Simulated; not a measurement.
# ZrO2: the effect of functional

ZrO2:

```
CELL_PARAMETERS angstrom
0.00000 2.49312 2.49312
2.49312 0.00000 2.49312
2.49312 2.49312 0.00000
ATOMIC_POSITIONS crystal
Zr 0.00000 0.00000 0.00000
O 0.75000 0.75000 0.75000
O 0.25000 0.25000 0.25000
```

Measurements of this composition are mostly on another form, of space group No. 14.

The cell isn't the ideal one: volume scaled by 0.94.

Alike in all runs:

- Program: an electronic-structure code
- Task: single point
- Potentials or basis: all-electron LAPW, scalar-relativistic
- Basis error allowed: 0.002 eV/atom
- k mesh: 9 × 9 × 9
- Occupations: fermi-dirac, width 0.05 eV
- Spin: no spin polarisation

| functional | cutoff | gap on the mesh (eV) | pressure (GPa) |
| --- | --- | --- | --- |
| LDA | 301 eV (chosen from the basis error) | ? | ? |
| PBEsol | 302 eV (chosen from the basis error) | 3.50 | 13.0 |
| r2SCAN | 302 eV (chosen from the basis error) | 4.13 | 17.8 |

Q: What does the run with functional LDA give?

A: gap on the mesh 3.46 eV; pressure 6.9 GPa.

Caveats: an odd mesh through Γ misses points on the zone boundary, where band edges often lie.

Wall times with 3 atoms in the input: LDA single point, 6.3 s; PBEsol single point, 6.4 s; r2SCAN single point, 8 s. They ran on 2 threads of Arm Neoverse V1. The times give a sense of scale, and aren't a controlled comparison. The hosts were shared, so the times are rough. The program was a development build.
